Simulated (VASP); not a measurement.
# H8N2O (Pnma) in VASP: a series of runs

One crystal, H8N2O, is run at these levels: PBE, r2SCAN, RPBE; tasks: electric field gradients.

All numbers are computed with VASP 6.6.1; they aren't measurements. Logs are shortened: lines on timing, memory, paths and dates and some standing lists are left out, and cuts for length are marked.

### Step 1. The structure

The structure is orthorhombic, space group Pnma (No. 62). Conventional cell: a = 8.824 Å, b = 4.443 Å, c = 8.759 Å, α = 90.00°, β = 90.00°, γ = 90.00°. H (site symmetry m) has 1 O at 0.98 Å as nearest neighbours. H (site symmetry 1) is surrounded by 1 N at 1.09 Å. Around H (site symmetry 1) lie 1 N at 1.03 Å. H (site symmetry m) is surrounded by 1 N at 1.02 Å. Around H (site symmetry m) lie 1 N at 1.04 Å. H (site symmetry m) is surrounded by 1 N at 1.04 Å. N (site symmetry m) is surrounded by 4 H at 1.04 to 1.09 Å. N (site symmetry m) is surrounded by 3 H at 1.02 to 1.03 Å.

The cell comes from a database or a generator and needn't be the stable form of this composition.

### Step 2. Electric field gradients, PBE

The input, INCAR:

```
SYSTEM = H8N2O
PREC = Accurate ; ENCUT = 520
EDIFF = 1E-8 ; ISMEAR = -1
SIGMA = 0.02 ; LREAL = Auto
LASPH = .TRUE. ; NELM = 80
ALGO = Fast ; ISIF = 2
LWAVE = .FALSE. ; LCHARG = .FALSE.
GGA = PE ; LEFG = .TRUE.
NBANDS = 76
```

The input, KPOINTS:

```
regular mesh
0
G
  3 5 3
  0 0 0
```

The input, POSCAR:

```
H8N2O
1.0
    8.8243050000      0.0000000000      0.0000000000
    0.0000000000      4.4434970000      0.0000000000
    0.0000000000      0.0000000000      8.7588020000
H N O
32 8 4
Direct
    0.8534650000      0.2500000000      0.3003130000
    0.8310130000      0.5502630000      0.4983580000
    0.5875300000      0.5654150000      0.3696410000
    0.5684510000      0.2500000000      0.5843580000
    0.5875300000      0.9345850000      0.3696410000
    0.8310130000      0.9497370000      0.4983580000
    0.6818380000      0.2500000000      0.1711400000
    0.0195310000      0.2500000000      0.4261950000
    0.3534650000      0.2500000000      0.1996870000
    0.1818380000      0.2500000000      0.3288600000
    0.0875300000      0.5654150000      0.1303590000
    0.3310130000      0.5502630000      0.0016420000
    0.0684510000      0.2500000000      0.9156420000
    0.5195310000      0.2500000000      0.0738050000
    0.3310130000      0.9497370000      0.0016420000
    0.0875300000      0.9345850000      0.1303590000
    0.1465350000      0.7500000000      0.6996870000
    0.1689870000      0.4497370000      0.5016420000
    0.4124700000      0.4345850000      0.6303590000
    0.9804690000      0.7500000000      0.5738050000
    0.1689870000      0.0502630000      0.5016420000
    0.4124700000      0.0654150000      0.6303590000
    0.4315490000      0.7500000000      0.4156420000
    0.3181620000      0.7500000000      0.8288600000
    0.6465350000      0.7500000000      0.8003130000
    0.6689870000      0.0502630000      0.9983580000
    0.9315490000      0.7500000000      0.0843580000
    0.8181620000      0.7500000000      0.6711400000
    0.6689870000      0.4497370000      0.9983580000
    0.4804690000      0.7500000000      0.9261950000
    0.9124700000      0.0654150000      0.8696410000
    0.9124700000      0.4345850000      0.8696410000
    0.6363580000      0.2500000000      0.0621790000
    0.1363580000      0.2500000000      0.4378210000
    0.3636420000      0.7500000000      0.9378210000
    0.8636420000      0.7500000000      0.5621790000
    0.4780000000      0.2500000000      0.6576370000
    0.9780000000      0.2500000000      0.8423630000
    0.5220000000      0.7500000000      0.3423630000
    0.0220000000      0.7500000000      0.1576370000
    0.7930880000      0.2500000000      0.3938690000
    0.2930880000      0.2500000000      0.1061310000
    0.2069120000      0.7500000000      0.6061310000
    0.7069120000      0.7500000000      0.8938690000
```

Potentials or basis: VASP PAW PBE potentials, release 64 (H, N, O).

Run with:

```
cat potpaw_PBE.64/H/POTCAR potpaw_PBE.64/N/POTCAR potpaw_PBE.64/O/POTCAR > POTCAR
mpirun -np 1 vasp_std > vasp.out
```

OUTCAR:

```text
SYSTEM = H8N2O
   PREC = Accurate
   ENCUT = 520
   EDIFF = 1E-8
   ISMEAR = -1
   LREAL = Auto
   LASPH = .TRUE.
   NELM = 80
   ISIF = 2
   GGA = PE

 ion  position               nearest neighbor table
   1  0.853  0.250  0.300-  41 0.98
   2  0.831  0.550  0.498-  36 1.09
   3  0.588  0.565  0.370-  39 1.03
   4  0.568  0.250  0.584-  37 1.02
   5  0.588  0.935  0.370-  39 1.03
   6  0.831  0.950  0.498-  36 1.09
[... 24 lines left out ...]
  31  0.912  0.065  0.870-  38 1.03
  32  0.912  0.435  0.870-  38 1.03
  33  0.636  0.250  0.062-   7 1.04  14 1.04  26 1.09  29 1.09
  34  0.136  0.250  0.438-  10 1.04   8 1.04  18 1.09  21 1.09
  35  0.364  0.750  0.938-  24 1.04  30 1.04  12 1.09  15 1.09
  36  0.864  0.750  0.562-  28 1.04  20 1.04   2 1.09   6 1.09
  37  0.478  0.250  0.658-   4 1.02  19 1.03  22 1.03
  38  0.978  0.250  0.842-  13 1.02  31 1.03  32 1.03
  39  0.522  0.750  0.342-  23 1.02   5 1.03   3 1.03
  40  0.022  0.750  0.158-  27 1.02  16 1.03  11 1.03
  41  0.793  0.250  0.394-   1 0.98
  42  0.293  0.250  0.106-   9 0.98
  43  0.207  0.750  0.606-  17 0.98
  44  0.707  0.750  0.894-  25 0.98

  LATTYP: Found a simple orthorhombic cell.
 ALAT       =     4.4434970000
 B/A-ratio  =     1.9711506500
 C/A-ratio  =     1.9858919675

  Lattice vectors:

 A1 = (   0.0000000000,   4.4434970000,   0.0000000000)
 A2 = (   0.0000000000,   0.0000000000,   8.7588020000)
 A3 = (   8.8243050000,   0.0000000000,   0.0000000000)

Analysis of symmetry for initial positions (statically):
=====================================================================
 Subroutine PRICEL returns:
 Original cell was already a primitive cell.

 Routine SETGRP: Setting up the symmetry group for a
 simple orthorhombic supercell.

 Subroutine GETGRP returns: Found  8 space group operations
 (whereof  2 operations were pure point group operations)
 out of a pool of  8 trial point group operations.

The static configuration has the point symmetry S_2 .
 The point group associated with its full space group is D_2h.

Analysis of symmetry for dynamics (positions and initial velocities):
=====================================================================
 Subroutine PRICEL returns:
 Original cell was already a primitive cell.

 Routine SETGRP: Setting up the symmetry group for a
 simple orthorhombic supercell.

 Subroutine GETGRP returns: Found  8 space group operations
 (whereof  2 operations were pure point group operations)
 out of a pool of  8 trial point group operations.

The dynamic configuration has the point symmetry S_2 .
 The point group associated with its full space group is D_2h.

 Subroutine INISYM returns: Found  8 space group operations
 (whereof  2 operations are pure point group operations),
 and found     1 'primitive' translations

----------------------------------------------------------------------------------------

                                     Primitive cell

  volume of cell :     343.4394

  direct lattice vectors                    reciprocal lattice vectors
     8.824305000  0.000000000  0.000000000     0.113323372  0.000000000  0.000000000
     0.000000000  4.443497000  0.000000000     0.000000000  0.225047975  0.000000000
     0.000000000  0.000000000  8.758802000     0.000000000  0.000000000  0.114170865

  length of vectors
     8.824305000  4.443497000  8.758802000     0.113323372  0.225047975  0.114170865

  position of ions in fractional coordinates (direct lattice)
     0.853465000  0.250000000  0.300313000
     0.831013000  0.550263000  0.498358000
     0.587530000  0.565415000  0.369641000
     0.568451000  0.250000000  0.584358000
     0.587530000  0.934585000  0.369641000
     0.831013000  0.949737000  0.498358000
[... 36 lines left out ...]
     0.206912000  0.750000000  0.606131000
     0.706912000  0.750000000  0.893869000

[... 109 lines left out ...]
   IBRION =     -1    ionic relax: 0-MD 1-quasi-New 2-CG
   NFREE  =      0    steps in history (QN), initial steepest desc. (CG)
   ISIF   =      2    stress and relaxation
   ISYM   =      2    0-nonsym 1-usesym 2-fastsym
   POTIM  = 0.5000    time-step for ionic-motion
   TEBEG  =    0.0;   TEEND  =   0.0 temperature during run
   PSTRESS=    0.0 pullay stress
   NELECT =      96.0000    total number of electrons
   NUPDOWN=      -1.0000    fix difference up-down
   EMIN   =  10.00;   EMAX   =-10.00  energy-range for DOS
   EFERMI =   0.00;   METHOD = LEGACY
   ISMEAR =    -1;   SIGMA  =   0.02  broadening in eV -4-tet -1-fermi 0-gaus
   EFERMI_NEDOS =   21; number of points for ismear=-14 and -15
   IALGO  =     68    algorithm
   IMIX   =      4    mixing-type and parameters
     AMIX     =   0.40;   BMIX     =  1.00
     AMIX_MAG =   1.60;   BMIX_MAG =  1.00
  volume/ion in A,a.u.               =       7.81        52.67
  Fermi-wavevector in a.u.,A,eV,Ry     =   1.070406  2.022774 15.589134  1.145769
  Thomas-Fermi vector in A             =   2.206115
   LORBIT       =      0    0 simple, 1 ext, 2 COOP (PROOUT), +10 PAW based schemes
   GGA     = PE    functional components
   LHFCALC =     F    Hartree Fock is set to
   AEXX    =    0.0000 exact exchange contribution
   IVDW    =     0    specifies the selected vdW correction
   LEPSILON=     F    determine dielectric tensor
   LRPA    =     F    only Hartree local field effects (RPA)
 non-spin polarized calculation
 RMM-DIIS sequential band-by-band and
  energy-cutoff  :      520.00
  volume of cell :      343.44
 maximum number of plane-waves:      9289
 NGX is ok and might be reduce to    70
   NGX = 33   NGY = 17   NGZ = 33

 number of electron      96.0000009 magnetization

 Free energy of the ion-electron system (eV)
  ---------------------------------------------------
  ext. energy  EPLUGINS =         0.00000000
  ---------------------------------------------------
  free energy    TOTEN  =      -216.29160555 eV

  energy without entropy =     -216.29160555  energy(sigma->0) =     -216.29160555

 E-fermi :  -1.4149     XC(G=0):  -7.6342

 val. band max:       -1.8637132858   @ k =   0.0000   0.4000   0.0000
 cond. band min:       2.0428689230   @ k =   0.0000   0.0000   0.0000
 fundamental gap:      3.9065822088
 Fermi energy:        -1.4149034232

 k-point     1 :       0.0000    0.0000    0.0000
  band No.  band energies     occupation
      1     -19.6391      2.00000
      2     -19.4437      2.00000
      3     -19.2306      2.00000
      4     -19.0273      2.00000
      5     -18.6554      2.00000
      6     -18.4110      2.00000
[... 745 lines left out ...]
     59       6.6152      0.00000
     60       6.7097      0.00000
 [bands above 60 left out]

------------------------ aborting loop because EDIFF is reached ----------------------------------------

  FORCE on cell =-STRESS in cart. coord.  units (eV):
  Direction    XX          YY          ZZ          XY          YZ          ZX
  --------------------------------------------------------------------------------------
  -------------------------------------------------------------------------------------
  Total       -0.0066164     -2.9645424     -3.0091322      0.0000000     -0.0000000      0.0000000
  in kB       -0.0308661    -13.8298711    -14.0378867      0.0000000     -0.0000000      0.0000000
  external PRESSURE =      -9.2995413 kB  Pullay stress =       0.0000000 kB

 VOLUME and BASIS-vectors are now :
 -----------------------------------------------------------------------------
  energy-cutoff  :      520.00
  volume of cell :      343.44
      direct lattice vectors                 reciprocal lattice vectors
     8.824305000  0.000000000  0.000000000     0.113323372  0.000000000  0.000000000
     0.000000000  4.443497000  0.000000000     0.000000000  0.225047975  0.000000000
     0.000000000  0.000000000  8.758802000     0.000000000  0.000000000  0.114170865

 POSITION                                       TOTAL-FORCE (eV/Angst)
 -----------------------------------------------------------------------------------
      7.53124      1.11087      2.63038        -0.121402      0.000000      0.159868
      7.33311      2.44509      4.36502         0.067638      0.170131      0.012451
      5.18454      2.51242      3.23761        -0.040122      0.199882     -0.067322
      5.01619      1.11087      5.11828        -0.063917     -0.000000      0.046728
      5.18454      4.15283      3.23761        -0.040122     -0.199882     -0.067322
      7.33311      4.22015      4.36502         0.067638     -0.170131      0.012451
[... 36 lines left out ...]
      1.82585      3.33262      5.30898        -0.008745      0.000000     -0.068353
      6.23801      3.33262      7.82922        -0.008745     -0.000000      0.068353
 -----------------------------------------------------------------------------------
    total drift:                                0.000000     -0.000000      0.000000

  FREE ENERGIE OF THE ION-ELECTRON SYSTEM (eV)
  ---------------------------------------------------
  free  energy   TOTEN  =      -216.2916055542 eV

  energy  without entropy=     -216.2916055542  energy(sigma->0) =     -216.29160555

 Electric field gradients (V/A^2)
---------------------------------------------------------------------
 ion       V_xx      V_yy      V_zz      V_xy      V_xz      V_yz
---------------------------------------------------------------------
   1      -1.834   -22.516    24.350     0.000   -28.508     0.000
   2      -5.112     7.603    -2.490     5.519     2.828     9.044
   3      -0.477    16.109   -15.632   -20.856     5.175    -9.238
   4      15.095   -15.580     0.485    -0.000   -26.809     0.000
   5      -0.477    16.109   -15.632    20.856     5.175     9.238
   6      -5.112     7.603    -2.490    -5.519     2.828    -9.044
[... 36 lines left out ...]
  43      -8.209   -75.201    83.410     0.000   -87.393     0.000
  44      -8.209   -75.201    83.410    -0.000    87.393    -0.000
---------------------------------------------------------------------

 Electric field gradients after diagonalization (V/A^2)
 (convention: |V_zz| > |V_xx| > |V_yy|)
----------------------------------------------------------------------
 ion       V_xx      V_yy      V_zz     asymmetry (V_yy - V_xx)/ V_zz
----------------------------------------------------------------------
   1     -22.516   -20.112    42.628       0.056
   2      -7.930    -6.905    14.835       0.069
   3     -18.163   -14.408    32.570       0.115
   4     -19.996   -15.580    35.576       0.124
   5     -18.163   -14.408    32.570       0.115
   6      -7.930    -6.905    14.835       0.069
[... 36 lines left out ...]
  43     -75.201   -61.070   136.272       0.104
  44     -75.201   -61.070   136.272       0.104
----------------------------------------------------------------------

           NMR quadrupolar parameters

 Cq : quadrupolar parameter    Cq=e*Q*V_zz/h
 eta: asymmetry parameters     (V_yy - V_xx)/ V_zz
 Q  : nuclear electric quadrupole moment in mb (millibarn)
----------------------------------------------------------------------
 ion       Cq(MHz)       eta       Q (mb)
----------------------------------------------------------------------
   1       0.103       0.056       1.000
   2       0.036       0.069       1.000
   3       0.079       0.115       1.000
   4       0.086       0.124       1.000
   5       0.079       0.115       1.000
   6       0.036       0.069       1.000
[... 36 lines left out ...]
  43       0.330       0.104       1.000
  44       0.330       0.104       1.000
----------------------------------------------------------------------
```

Wall time 12 min (1 thread of Intel Xeon Platinum 8259CL at 2.50GHz (Skylake/Cascade Lake), shared host); peak memory 0.54 GiB.

What came out:

| Property | Result |
| --- | --- |
| Free energy | -216.2916 eV |
| Pressure | -0.9 GPa |
| Largest force | 0.304 eV/Å |
| Band gap on the k mesh | 3.91 eV, indirect (least direct gap 4.04 eV) |

Forces in eV/Å, atoms in the order of the input:
```
H   -0.121  0.000  0.160
H    0.068  0.170  0.012
H   -0.040  0.200 -0.067
H   -0.064  0.000  0.047
H   -0.040 -0.200 -0.067
H    0.068 -0.170  0.012
H   -0.057  0.000 -0.140
H   -0.020  0.000  0.067
H   -0.121  0.000 -0.160
H   -0.057  0.000  0.140
H   -0.040  0.200  0.067
H    0.068  0.170 -0.012
H   -0.064  0.000 -0.047
H   -0.020  0.000 -0.067
H    0.068 -0.170 -0.012
H   -0.040 -0.200  0.067
H    0.121  0.000 -0.160
H   -0.068 -0.170 -0.012
H    0.040 -0.200  0.067
H    0.020  0.000 -0.067
H   -0.068  0.170 -0.012
H    0.040  0.200  0.067
H    0.064  0.000 -0.047
H    0.057  0.000  0.140
H    0.121  0.000  0.160
H   -0.068  0.170  0.012
H    0.064  0.000  0.047
H    0.057  0.000 -0.140
H   -0.068 -0.170  0.012
H    0.020  0.000  0.067
H    0.040  0.200 -0.067
H    0.040 -0.200 -0.067
N    0.258  0.000 -0.161
N    0.258  0.000  0.161
N   -0.258  0.000  0.161
N   -0.258  0.000 -0.161
N   -0.111  0.000 -0.115
N   -0.111  0.000  0.115
N    0.111  0.000  0.115
N    0.111  0.000 -0.115
O    0.009  0.000  0.068
O    0.009  0.000 -0.068
O   -0.009  0.000 -0.068
O   -0.009  0.000  0.068
```

Electric field gradients, principal values (V/Å²):
| atom | Vxx | Vyy | Vzz |
| --- | --- | --- | --- |
| 1 H | -20.112 | -22.516 | 42.628 |
| 2 H | -6.905 | -7.930 | 14.835 |
| 3 H | -14.408 | -18.163 | 32.570 |
| 4 H | -15.580 | -19.996 | 35.576 |
| 5 H | -14.408 | -18.163 | 32.570 |
| 6 H | -6.905 | -7.930 | 14.835 |
| 7 H | -14.194 | -15.434 | 29.627 |
| 8 H | -13.794 | -14.698 | 28.492 |
| 9 H | -20.112 | -22.516 | 42.628 |
| 10 H | -14.194 | -15.434 | 29.627 |
| 11 H | -14.408 | -18.163 | 32.570 |
| 12 H | -6.905 | -7.930 | 14.835 |
| 13 H | -15.580 | -19.996 | 35.576 |
| 14 H | -13.794 | -14.698 | 28.492 |
| 15 H | -6.905 | -7.930 | 14.835 |
| 16 H | -14.408 | -18.163 | 32.570 |
| 17 H | -20.112 | -22.516 | 42.628 |
| 18 H | -6.905 | -7.930 | 14.835 |
| 19 H | -14.408 | -18.163 | 32.570 |
| 20 H | -13.794 | -14.698 | 28.492 |
| 21 H | -6.905 | -7.930 | 14.835 |
| 22 H | -14.408 | -18.163 | 32.570 |
| 23 H | -15.580 | -19.996 | 35.576 |
| 24 H | -14.194 | -15.434 | 29.627 |
| 25 H | -20.112 | -22.516 | 42.628 |
| 26 H | -6.905 | -7.930 | 14.835 |
| 27 H | -15.580 | -19.996 | 35.576 |
| 28 H | -14.194 | -15.434 | 29.627 |
| 29 H | -6.905 | -7.930 | 14.835 |
| 30 H | -13.794 | -14.698 | 28.492 |
| 31 H | -14.408 | -18.163 | 32.570 |
| 32 H | -14.408 | -18.163 | 32.570 |
| 33 N | 0.393 | 17.717 | -18.110 |
| 34 N | 0.393 | 17.717 | -18.110 |
| 35 N | 0.393 | 17.717 | -18.110 |
| 36 N | 0.393 | 17.717 | -18.110 |
| 37 N | 35.986 | 40.090 | -76.076 |
| 38 N | 35.986 | 40.090 | -76.076 |
| 39 N | 35.986 | 40.090 | -76.076 |
| 40 N | 35.986 | 40.090 | -76.076 |
| 41 O | -61.070 | -75.201 | 136.272 |
| 42 O | -61.070 | -75.201 | 136.272 |
| 43 O | -61.070 | -75.201 | 136.272 |
| 44 O | -61.070 | -75.201 | 136.272 |

Caveat: an odd mesh through Γ misses points on the zone boundary, where band edges often lie.

(Part 1 of 2 ends here.)
